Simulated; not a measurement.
**Several inputs for LiH₄BrO₂**

Cell: a structure deposited in the COD, its atoms then relaxed with PBE in this cell.

Space group P-1 (No. 2); a = 5.3001, b = 6.3970, c = 6.4060 Å, α = 63.69°, β = 82.04°, γ = 65.57°.

| site | Wyckoff | site symmetry | x | y | z |
| --- | --- | --- | --- | --- | --- |
| Li | 2i | 1 | 0.3064 | 0.3853 | 0.4803 |
| H3 | 2i | 1 | 0.0312 | 0.8618 | 0.2779 |
| H5 | 2i | 1 | 0.7965 | 0.3466 | 0.2816 |
| H7 | 2i | 1 | 0.5849 | 0.6153 | 0.1314 |
| H9 | 2i | 1 | 0.9265 | 0.7656 | 0.1343 |
| Br | 2i | 1 | 0.2493 | 0.1236 | 0.2285 |
| O13 | 2i | 1 | 0.9843 | 0.7213 | 0.2939 |
| O15 | 2i | 1 | 0.6168 | 0.4780 | 0.2900 |

One atom of each set is listed.

Reference run. Level of theory: DFT, PBE, plane waves and PAW, scalar-relativistic, 420 eV cutoff, Γ-centred 5×4×4 k-points, Fermi–Dirac smearing 0.02 eV.

It gives V_zz (10²¹ V/m²) O15 -13.94 (η 0.76), H7 3.70 (η 0.11), Br 3.62 (η 0.89), among others. Each of these runs changes the input as listed (caps on SCF iterations aside):

A. scf.occupations.width: 0.02 → 0.2; total_charge: not typed → 1
B. crystal.symmetry: not typed → {detect: false}; scf.mixing.preconditioner: not typed → kerker_dos

**Question.** How does each run end, and how far do the gradients move?

**Answer.** 

```json
{"run": "A", "O15 V_zz (η)": "-13.85 (0.76)", "H7 V_zz (η)": "3.77 (0.11)", "Br V_zz (η)": "-3.59 (0.63)", "largest change of a gradient tensor, all atoms": "6.08", "note": "converged; cell charge +1 on a uniform background; no gap left; odd number of electrons without spin polarisation"}
{"run": "B", "O15 V_zz (η)": "-13.94 (0.76)", "H7 V_zz (η)": "3.70 (0.11)", "Br V_zz (η)": "3.62 (0.89)", "largest change of a gradient tensor, all atoms": "0.00", "note": "converged"}
```

Run A moves them most, on Br (V_zz from 3.62 to -3.59).

Run A changes scf.occupations, total_charge together, so the table can't tell their shares apart.

On the reference run: With these PAW files V_zz is typically within 2 to 3 % of all-electron values, but misses above 10 % occur on Li. The lattice is static: at room temperature water may turn and average the couplings of its hydrogen.

Time and hardware: 3 timed runs behind this (inputs of 16 atoms) needed 45 s to 2.9 min of wall time each, on one thread of Arm Neoverse N1. Launch command: `dft run input.yaml --threads 1 --pin off --max-ram 2560MiB --backend cpu --events-out ev --progress --plain --runs-dir out`. The hosts were shared with other jobs. The program was a development build.
